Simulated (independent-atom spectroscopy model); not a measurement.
## Li₂GeTeO₆: electron-excited X-ray lines

Material: Li₂GeTeO₆, density 4.985 g/cm³ (from a cell in the Crystallography Open Database). Calculated thin-foil intensities (RBEB ionisation, xraylib yields and rates) for an ideal detector. Only a fixed set of main lines is modelled (Kα, Kβ; from Sc Lℓ, Lη, Lα, Lβ1-4,6,15, Lγ1-3; from Gd Mα and Mβ, which are rough), and Siegbahn partners within 80 eV are merged at their weighted mean. Lines under 0.5 % are left out.

Input settings:

```yaml
task: "edx"
elements: ["Li", "Ge", "Te", "O"]
counts: [2, 1, 1, 6]
density: 4.985   # g/cm^3
beam_energy: 60.0   # keV
range_end: 10   # keV
```

Conditions: 60 keV beam, spectrum up to 10 keV.

Peaks as energy (keV) (assignment, relative intensity): 0.525 (O Kα1,2, 100.0), 1.037 (Ge Lℓ, 1.5), 1.068 (Ge Lη, 0.58), 1.188 (Ge Lα1,2, 31.2), 1.219 (Ge Lβ1, 13.2), 1.291 (Ge Lβ3,4, 1.7), 3.335 (Te Lℓ, 0.93), 3.768 (Te Lα1,2, 24.8), 4.029 (Te Lβ1, 11.1), 4.101 (Te Lβ3,4, 4.5), 4.302 (Te Lβ2,15, 3.3), 4.572 (Te Lγ1, 1.5), 4.829 (Te Lγ2,3, 0.94), 9.876 (Ge Kα1,2, 18.4).

Problem. How do the shares of the listed intensity compare with the atomic fractions?

Solution. O: 46.8 % of the intensity, 60.0 % of the atoms; Ge: 31.1 % of the intensity, 10.0 % of the atoms; Te: 22.0 % of the intensity, 10.0 % of the atoms. Ionisation cross sections and fluorescence yields differ from line to line. No peak is listed for Li (not excited, outside the range or under the cut).
